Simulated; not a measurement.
Crystal: NaFeAs.

```
CELL_PARAMETERS angstrom
3.87677 0.00000 0.00000
0.00000 3.87677 0.00000
0.00000 0.00000 7.32217
ATOMIC_POSITIONS crystal
As 0.00000 0.50000 0.78628
As 0.50000 0.00000 0.21372
Fe 0.50000 0.50000 0.00000
Fe 0.00000 0.00000 0.00000
Na 0.50000 0.00000 0.64282
Na 0.00000 0.50000 0.35718
```

The cell is a database's computed one.

| Quantity | Value |
| --- | --- |
| Program | unnamed code |
| Task | relaxation of cell and atoms |
| Functional | revPBE |
| Dispersion | D4 |
| Potentials or basis | built-in PAW |
| Cutoff | 420 eV (not typed: the program's choice for these potentials) |
| k mesh | 7 × 7 × 4 |
| Occupations | fermi-dirac, width 0.05 eV |
| Spin | collinear spin, ferromagnetic start |
| Starting moments | [0.0, 0.0, 3.0, 3.0, 0.0, 0.0] μB |

At the start: volume 18.34 Å³/atom.

Problem. Where does the relaxation end?

Solution. It ends after 6 steps and the volume is 17.28 Å³/atom (-5.8 %); space group P4/nmm (No. 129, to 0.05 Å); moment 2.89 μB per cell.

Step by step:
| step | energy change (eV) | largest force (eV/Å) | volume (Å³) |
| --- | --- | --- | --- |
| 1 | 0.0000 | 0.4064 | 110.05 |
| 2 | -0.0745 | 0.3748 | 106.68 |
| 3 | -0.1229 | 0.1751 | 104.85 |
| 4 | -0.1333 | 0.0148 | 103.11 |
| 5 | -0.1343 | 0.0074 | 103.71 |
| 6 | -0.1329 | 0.0080 | 103.71 |

Final structure:
```yaml
crystal:
  lattice:
    - [3.74467, 0.00000, 0.00000]
    - [0.00000, 3.74467, 0.00000]
    - [0.00000, 0.00000, 7.39565]
  atoms:
    - { symbol: As, position: [0.00000, 0.50000, 0.79802] }
    - { symbol: As, position: [0.50000, 0.00000, 0.20198] }
    - { symbol: Fe, position: [0.50000, 0.50000, 0.00000] }
    - { symbol: Fe, position: [0.00000, 0.00000, 0.00000] }
    - { symbol: Na, position: [0.50000, 0.00000, 0.64098] }
    - { symbol: Na, position: [0.00000, 0.50000, 0.35902] }
```

Caveat: the plane-wave basis is chosen anew once the cell has moved, so the energies of steps on either side of that aren't comparable; only a ferromagnetic start was run, and an antiferromagnetic order may lie lower in energy; the PAW data sets come from PBE, with cores solved anew for the run's functional, which leaves a small shift of forces and pressure.

Run time: the revPBE+D4 cell relaxation behind this (6 atoms in its input) took 64 s of wall time on 2 threads of Intel Xeon Platinum 8488C (Sapphire Rapids), with a peak memory of 0.65 GiB. Launch command: `dft run input.yaml --threads 2 --pin off --max-ram 5632MiB --backend cpu --events-out ev --progress --plain --runs-dir out`. The host was shared with other jobs. The program was a development build.
